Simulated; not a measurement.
## YC2: the effect of dispersion

YC2:

```
Y C
1.0
    -1.83855    1.83855    3.09410
     1.83855   -1.83855    3.09410
     1.83855    1.83855   -3.09410
Y C
1 2
Direct
  0.00000 0.00000 0.00000
  0.60490 0.60490 0.00000
  0.39510 0.39510 0.00000
```

Alike in all runs:

* Program: an electronic-structure code
* Task: relaxation of cell and atoms
* Functional: PBEsol
* Potentials or basis: built-in PAW
* Cutoff: 420 eV (not typed: the program's choice for these potentials)
* k mesh: 10 × 10 × 10
* Occupations: fermi-dirac, width 0.05 eV
* Spin: no spin polarisation

Each run relaxes the cell or the atoms first.

```tsv
dispersion	relaxed volume (Å³/atom)	relaxed volume (Å³/atom)
none	?	?
D3(BJ)	13.14	13.14
D3(BJ)-ATM	13.18	13.18
D4	13.27	13.27
```

Task: What does the run with dispersion none give?

Result: Relaxed volume 13.46 Å³/atom; relaxed volume 13.46 Å³/atom.

Caveats: the plane-wave basis is chosen anew once the cell has moved, so the energies of steps on either side of that aren't comparable; the PAW data sets come from PBE, with cores solved anew for the run's functional, which leaves a small shift of forces and pressure; pairwise dispersion overbinds metals, which lowers pressure and volume (some runs).

Cost: 4 timed runs behind this (inputs of 3 atoms) needed 7.3 to 7.9 s of wall time each, on 2 threads of Intel Xeon 6975P-C (Granite Rapids). Of these: PBEsol+D3(BJ) cell relaxation, 7.3 s; PBEsol cell relaxation, 7.4 s; PBEsol+D4 cell relaxation, 7.9 s. Each time covers all that its run computed. The hosts were shared, and the program was a development build.
